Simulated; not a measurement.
## ScPt3 (Pm-3m): electronic heat capacity and spin susceptibility from the density of states

Method: DFT PBEsol, scalar-relativistic, plane waves, PAW.

Settings: cutoff 420 eV, Γ-centred mesh 10×10×10 on the computed 4-atom cell, Gaussian smearing of 0.10 eV; no spin polarisation.

Relaxed cell: Pm-3m, a = 3.952 Å, b = 3.952 Å, c = 3.952 Å, α = 90.00°, β = 90.00°, γ = 90.00°, 4 atoms in the primitive cell. Whether it is the stable form of this composition wasn't checked.

The density of states at the Fermi level is 3.079 states/eV in the cell of 4 atoms (1 formula unit; both spins, tetrahedra on a 15×15×15 mesh). Averaged over bins of 0.1 eV the density runs from 1.5 to 3.4 states/eV within 0.2 eV of the Fermi level, so the figure hangs on the exact place of that level.

Q: What Sommerfeld coefficient and Pauli susceptibility does this give?

A: Per formula unit N(E_F) = 3.079 states/eV. γ = (π²/3) k_B² N(E_F) N_A = 2.357 mJ/(mol K²) per state/eV, so γ = 7.3 mJ/(mol K²), a mole of formula units. χ_P = μ_B² N(E_F) N_A = 3.23×10⁻⁵ emu/mol per state/eV gives 10.0×10⁻⁵ emu/mol. This is the bare band result: a measured γ of the same phase is as a rule larger by a factor 1 + λ from phonons and spin fluctuations, the spin part of χ is larger by the Stoner factor, and a measured χ also holds orbital and core terms. N(E_F) at one energy is sensitive to the mesh where the density of states has sharp peaks.

Spin-orbit coupling is left out, which matters for the bands of heavy elements.

Cost: 1 run of about 0.79 core-minutes, on Arm Neoverse V1 (shared hosts).